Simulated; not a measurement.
## Relaxing calcium (fcc)

Computed with DFT, LDA (PW92), plane waves (420 eV) with PAW, scalar-relativistic. (PAW data from PBE, frozen cores regenerated.)

k-point mesh 10×10×10, Fermi-Dirac smearing 0.1 eV, no spin polarisation. Cell and atoms relax.

Starting structure:

```xyz
1
Lattice="0.0000 2.7942 2.7942 2.7942 0.0000 2.7942 2.7942 2.7942 0.0000" Properties=species:S:1:pos:R:3 pbc="T T T"
Ca    0.0000    0.0000    0.0000
```

Q: What cell does the relaxation end in?

A: Fm-3m with a = 5.343 Å; 38.13 Å³ per atom against 43.63 at the start (-12.6 %).

Q: How much energy does the relaxation gain?

A: 40.3 meV per atom.

Time and hardware: the run behind this needed 5.7 s on one thread (processor not recorded). The program was a development build.
